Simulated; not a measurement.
## One structure type, 3 elements: K3TaS4, Rb3TaS4, Cs3TaS4

Computed with an electronic-structure code: DFT, PBE, plane waves and PAW, scalar-relativistic, 420 eV cutoff. The cells come from the COD and the Materials Project (computed, not necessarily observed phases), with the atoms as given or relaxed (PBE, cell held). Forces reach 0.2 eV/Å in them. Spin–orbit coupling is left out, which moves gradients at and beside heavy atoms (Cs, Ta) by some per cent and at some sites by far more. All compounds take space group Pnma with the same Wyckoff sites and nearly the same cell shape, and differ in the element M (K, Rb, Cs). Sites are named by their Wyckoff letter. V_zz in 10²¹ V/m².

| M | compound | source | cell edges (Å) | first shell of Ta on c | Ta on c: V_zz (η) | M on d: V_zz (η) | M on c: V_zz (η) |
| --- | --- | --- | --- | --- | --- | --- | --- |
| K | K3TaS4 | COD, relaxed | 9.315, 10.849, 9.407 | 4 S at 2.28–2.29 Å | ? | ? | ? |
| Rb | Rb3TaS4 | MP | 9.648, 11.128, 9.740 | 4 S at 2.27–2.28 Å | -3.25 (0.81) | 2.99 (0.54) | 3.61 (0.66) |
| Cs | Cs3TaS4 | COD, relaxed | 9.920, 11.507, 9.941 | 4 S at 2.28–2.29 Å | -3.53 (0.80) | 5.28 (0.33) | 7.34 (0.48) |

Question: Estimate the values withheld for K3TaS4.

Answer: Ta on c: -3.62 (0.88); K on d: 1.24 (0.82); K on c: 1.58 (0.74).

Timing: 3 timed runs behind this (inputs of 32 atoms) needed 2.9 to 5.2 min of wall time each, on 1 to 4 threads of various Arm Neoverse processors. Launch command of the longest: `dft run input.yaml --threads 1 --pin off --max-ram 3072MiB --backend cpu --events-out ev --progress --plain --runs-dir out`. The hosts were shared with other jobs. The program was a development build.
